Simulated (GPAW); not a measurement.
Runs of GPAW 26.7.0 on MoS2. Symmetry: P-3m1, No. 164, trigonal system. Conventional cell: a = 3.227 Å, b = 3.227 Å, c = 6.312 Å, α = 90.00°, β = 90.00°, γ = 120.00°. Mo (site symmetry -3m) has 6 S at 2.42 Å as nearest neighbours. Around S (site symmetry 3m) lie 3 Mo at 2.42 Å. Measurements of this composition are mostly on another form, of space group No. 194.

```csv
task,level,potentials or basis,cell,smearing,band path,band points,eigensolver,optimizer,fmax,gap on the mesh (eV),pressure (GPa),largest force (eV/Å)
single point,PBE,"GPAW PAW data sets (gpaw-data 1.2.1), pw",as given,gaussian 0.029 eV,-,-,-,-,-,none,1.0,0.30
single point,PBE,"GPAW PAW data sets (gpaw-data 1.2.1), pw",as given,gaussian 0.015 eV,-,-,-,-,-,none,1.0,0.30
single point,PBE,"GPAW PAW data sets (gpaw-data 1.2.1), pw",as given,gaussian 0.013 eV,-,-,-,-,-,none,1.0,0.30
band structure,r2SCAN,"GPAW PAW data sets (gpaw-data 1.2.1), pw",as given,fermi-dirac 0.05 eV,"GMKGALHA,LM,KH",80,-,-,-,-,0.1,(a)
single point,PBE,"GPAW PAW data sets (gpaw-data 1.2.1), pw",as given,gaussian 0.1 eV,-,-,-,-,-,none,1.0,0.29
single point,PBE,"GPAW PAW data sets (gpaw-data 1.2.1), pw",as given,gaussian 0.03 eV,-,-,-,-,-,none,1.0,0.30
relaxation of cell and atoms,BLYP+D4,"PAW data sets generated in the run's folder for this functional, pw",relaxed,fermi-dirac 0.05 eV,-,-,davidson,BFGS,0.02 eV/Å,none,0.1,0.02
single point,PBE,"GPAW PAW data sets (gpaw-data 1.2.1), pw",as given,gaussian 0.019 eV,-,-,-,-,-,none,1.0,0.30
```

Alike in all rows: no spin polarisation; k mesh 9 × 9 × 4; cutoff (eV) 600.

Q: Estimate the missing entries.

A: (a) 0.10.

Caveats: this functional lacks dispersion, which binds the layers, so the pressure and a relaxed spacing across them are unreliable (some runs); the PAW data sets were made with another functional, which shifts forces and pressure a little (some runs); the real-space grid changes only in steps as the cell moves (some runs).

A k mesh can miss the band edges, and the runs leave out spin-orbit coupling on Mo.

A gap of «none» marks a metal or a gap under the smearing width.

Wall times with 3 atoms in the input: PBE single point (6 runs), 31 to 37 s each; r2SCAN band structure, 3 min; BLYP+D4 cell relaxation, 14 min. They ran on one thread of Arm Neoverse V1 or Arm Neoverse V2. This isn't a like-for-like benchmark. The hosts were shared, so the times are rough.
